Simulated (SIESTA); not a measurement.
Ti4Mo3 in SIESTA: the effect of functional

Ti4Mo3, a slab with vacuum:

```
CELL_PARAMETERS angstrom
2.84799 0.00000 0.00000
-1.06465 2.64151 0.00000
0.00000 0.00000 27.75216
ATOMIC_POSITIONS crystal
Ti 0.50000 0.50000 0.27025
Mo 0.00000 0.00000 0.34683
Ti 0.50000 0.50000 0.42342
Mo 0.00000 0.00000 0.50000
Ti 0.50000 0.50000 0.57658
Mo 0.00000 0.00000 0.65317
Ti 0.50000 0.50000 0.72975
```

Alike in all runs:

- Program: SIESTA 5.4.2
- Task: band structure
- Basis: DZP (energy shift 0.003 Ry; two zetas on semicore shells)
- Grid cutoff: 800 Ry
- Energy shift: 0.003 Ry
- k mesh: 7 × 7 × 1
- Occupations: fermi-dirac, width 0.05 eV
- Spin: no spin polarisation

| functional | potentials or basis | largest force (eV/Å) |
| --- | --- | --- |
| LDA | PseudoDojo 0.4 standard (LDA files) | 1.03 |
| PBEsol | PseudoDojo 0.4 standard (PBEsol files) | 0.77 |
| AM05 | PseudoDojo 0.4 standard (PBEsol files) | 0.77 |
| WC | PseudoDojo 0.4 standard (PBEsol files) | 0.75 |
| PBE | PseudoDojo 0.4 standard (PBE files) | 0.67 |
| PW91 | PseudoDojo 0.4 standard (PBE files) | 0.68 |
| revPBE | PseudoDojo 0.4 standard (PBE files) | ? |

Task: What does the run with functional revPBE give?

Result: Largest force 0.66 eV/Å.

Caveats: the potentials were made for another functional, which shifts forces and pressure (some runs).

Wall-clock times with 7 atoms in the input: PBEsol band structure, 6.7 min; WC band structure, 7 min; AM05 band structure, 7.2 min; revPBE band structure, 7.4 min; LDA band structure, 7.6 min; PW91 band structure, 7.6 min; PBE band structure, 8.1 min. They ran on one thread of Arm Neoverse V1. This isn't a like-for-like benchmark. The hosts were shared with other jobs, which can slow a run.
